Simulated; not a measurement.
The system is NaFeO2.

```
CELL_PARAMETERS angstrom
1.50900 0.87122 5.33705
-1.50900 0.87122 5.33705
0.00000 -1.74245 5.33705
ATOMIC_POSITIONS crystal
Fe 0.50000 0.50000 0.50000
Na 0.00000 0.00000 0.00000
O 0.23486 0.23486 0.23486
O 0.76514 0.76514 0.76514
```

The cell is a database's computed one.

Base run:

- Program: an electronic-structure code
- Functional: PBEsol
- Potentials or basis: built-in PAW
- Cutoff: 420 eV (not typed: the program's choice for these potentials)
- k mesh: 10 × 10 × 10
- Occupations: fermi-dirac, width 0.05 eV
- Spin: collinear spin, ferromagnetic start
- Starting moments: [3.0, 0.0, 0.0, 0.0] μB

Its results: band gap on the k mesh none (metal or under the smearing width); pressure -0.7 GPa; net moment 4.79 μB per cell; site moments Fe +3.72; Na +0.01; O +0.34 μB; largest force 0.098 eV/Å.

Q: After a change of settings the same cell gave: band gap on the k mesh none (metal or under the smearing width); pressure -8.9 GPa; net moment 4.37 μB per cell; site moments Fe +3.47; Na +0.01; O +0.27 μB; largest force 0.442 eV/Å. Which change was it?
A. functional from PBEsol to RPBE; occupations from fermi-dirac, width 0.05 eV to gaussian, width 0.05 eV
B. functional from PBEsol to revPBE
C. functional from PBEsol to BLYP
D. functional from PBEsol to LDA; occupations from fermi-dirac, width 0.05 eV to gaussian, width 0.02 eV

A: D.

Caveats: a cell with one magnetic atom can't hold antiferromagnetic order, which such compounds often take; semilocal functionals often make such compounds metallic where correlation or magnetic order opens a gap, which also shifts bond lengths; the PAW data sets come from PBE, with cores solved anew for the run's functional, which leaves a small shift of forces and pressure.

Wall-clock times with 4 atoms in the input: revPBE band structure, 5.5 s; RPBE single point, 6 s; PBEsol band structure, 9.6 s; LDA single point, 11 s; BLYP band structure, 23 s. They ran on 2 threads of AMD EPYC 9R45 (Zen 5) or Intel Xeon 6975P-C (Granite Rapids). Launch command: `dft run input.yaml --threads 2 --pin off --max-ram 5632MiB --backend cpu --events-out ev --progress --plain --runs-dir out`. This isn't a like-for-like benchmark. The hosts were shared, and the program was a development build.
